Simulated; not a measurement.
TiH₂SO₆ — quadrupolar parameters

The cell is an entry of the Crystallography Open Database (COD; perhaps a calculated or model structure), ions relaxed with PBE at fixed cell.

```
Ti H S O
1.0
     5.13300    0.00000    0.00000
     0.00000    8.61400    0.00000
     0.00000    0.00000    9.81800
Ti H S O
4 8 4 24
Cartesian
  1.2342 6.1213 3.7180
  3.8988 1.8143 1.1910
  1.3323 2.4927 8.6270
  3.8007 6.7997 6.1000
  4.5827 7.9780 0.3119
  0.5503 3.6710 4.5971
  3.1168 0.6360 5.2209
  2.0162 4.9430 9.5061
  2.9654 7.9527 0.4642
  2.1676 3.6457 4.4448
  4.7341 0.6613 5.3732
  0.3989 4.9683 9.3538
  3.9311 5.0507 1.7097
  1.2019 0.7437 3.1993
  3.7684 3.5633 6.6187
  1.3646 7.8703 8.1083
  4.9263 6.3391 4.6898
  0.2067 2.0321 0.2192
  2.7732 2.2749 9.5988
  2.3598 6.5819 5.1282
  3.6979 5.2775 0.2736
  1.4351 0.9705 4.6354
  4.0016 3.3365 5.1826
  1.1314 7.6435 9.5444
  1.2997 7.8874 2.8622
  3.8333 3.5804 2.0468
  1.2668 0.7266 7.7712
  3.8662 5.0336 6.9558
  2.9438 5.7513 2.5532
  2.1892 1.4443 2.3558
  4.7557 2.8627 7.4622
  0.3773 7.1697 7.2648
  0.1842 5.4950 2.0436
  4.9488 1.1880 2.8654
  2.3823 3.1190 6.9526
  2.7507 7.4260 7.7744
  3.7961 8.3966 0.7472
  1.3369 4.0896 4.1618
  3.9034 0.2174 5.6562
  1.2296 4.5244 9.0708
```

Atoms are numbered from 1 in the order listed; like atoms form one site, named after its first atom.

The numbers come from a DFT calculation (PBE, plane waves and PAW, scalar-relativistic, 420 eV cutoff, Γ-centred 5×3×3 k-points, Fermi–Dirac smearing 0.02 eV).

C_Q = eQV_zz/h, which is 24.18 MHz for Q = 1 b and V_zz = 10²¹ V/m²; η = (V_xx − V_yy)/V_zz. Directions are in the Cartesian axes of the cell vectors above, for the atom listed; none is given where the gradient is under 0.02 or η is above 0.95.

(1) Give the quadrupolar parameters of the distinct sites.

## Answers

(1) 

| site | first atom | first shell | V_zz (10²¹ V/m²) | η | direction of V_zz (x, y, z) |
| --- | --- | --- | --- | --- | --- |
| Ti | 1 | 6 O at 1.75–2.10 Å | 3.98 | 0.72 | -0.07 0.96 -0.27 |
| H5 | 5 | 1 O at 0.99 Å; also 1 O at 1.81 Å | 3.20 | 0.13 | 0.79 -0.43 -0.44 |
| H9 | 9 | 1 O at 0.98 Å; also 1 O at 2.00 Å | 3.55 | 0.11 | 0.85 0.45 0.28 |
| S | 13 | 4 O at 1.47–1.51 Å | -2.34 | 0.56 | 0.24 0.07 0.97 |
| O17 | 17 | 2 Ti at 1.75–1.86 Å, angle 161° | -2.20 | 0.34 | 0.80 0.14 0.58 |
| O21 | 21 | 1 S at 1.47 Å; also 2 H at 1.81–2.00 Å | 12.87 | 0.18 | 0.16 -0.15 0.97 |
| O25 | 25 | 1 S at 1.51 Å, 1 Ti at 1.96 Å, angle 141° | 13.94 | 0.10 | -0.05 0.99 0.14 |
| O29 | 29 | 1 S at 1.48 Å, 1 Ti at 2.10 Å, angle 161° | 14.10 | 0.03 | 0.69 -0.44 -0.57 |
| O33 | 33 | 1 S at 1.49 Å, 1 Ti at 2.07 Å, angle 138° | 14.01 | 0.08 | 0.91 0.31 0.28 |
| O37 | 37 | 2 H at 0.98–0.99 Å, 1 Ti at 2.08 Å | -14.49 | 0.64 | 0.08 -0.51 0.86 |

At O25, O29 and O33 V_zz points along the shorter of its two bonds, to S (within 5°) in each case. At H5 and H9 V_zz points along its bond to O (within 1°) in each case. At O21 V_zz points along its bond to S (within 1°).

The lattice is static: at room temperature water may turn and average the couplings of its hydrogen. The entry's hydrogen positions were far off; the other atoms hardly move on relaxation.

Cost: the run behind this (40 atoms in its input) took 11 min on one thread of Intel Xeon Platinum 8488C (Sapphire Rapids). Launch command: `dft run input.yaml --threads 1 --pin off --max-ram 3072MiB --backend cpu --events-out ev --progress --plain --runs-dir out`. The host was shared with other jobs. The program was a development build.
